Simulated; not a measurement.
MoPd2: hydrostatic pressure series

Theory: DFT PBE, scalar-relativistic, plane waves, PAW. Settings: 420 eV cutoff, 18×18×18 k-mesh, Gaussian smearing of 0.10 eV, no spin polarisation.

Starting point, cell and atoms relaxed:

```yaml
crystal:
  lattice:
    - [-1.38118, 1.98464, 4.13576]
    - [1.38118, -1.98464, 4.13576]
    - [1.38118, 1.98464, -4.13576]
  atoms:
    - { symbol: Mo, position: [0.00000, 0.00000, 0.00000] }
    - { symbol: Pd, position: [0.33482, 0.33482, 0.00000] }
    - { symbol: Pd, position: [0.66518, 0.66518, 0.00000] }
```

Cell and atoms are relaxed at each pressure within the symmetry of the start, at zero temperature, so transitions that lower the symmetry aren't seen. The k-mesh given is that at zero pressure and may differ at others. a, b and c are the lengths of the cell vectors above. ΔH is E + PV over the energy at zero pressure.

| P (GPa) | V (Å³/atom) | V/V0 | a (Å) | b (Å) | c (Å) | ΔH (eV/atom) |
| --- | --- | --- | --- | --- | --- | --- |
| -1 | 15.19 | 1.005 | 4.798 | 4.798 | 4.798 | -0.095 |
| 0 | 15.12 | 1.000 | 4.791 | 4.791 | 4.791 | 0.000 |
| 1 | 15.05 | 0.996 | 4.784 | 4.784 | 4.784 | 0.094 |
| 4 | 14.85 | 0.983 | 4.763 | 4.763 | 4.763 | 0.374 |

Timing: 4 of the runs behind this (inputs of 3 atoms) needed 1.8 to 8.5 min of wall time each, on one thread of Intel Xeon at 2.5 GHz (Skylake/Cascade Lake), where recorded. For example: PBE cell relaxation, 8.5 min. Some hosts were shared, so the times are rough. The program was a development build.
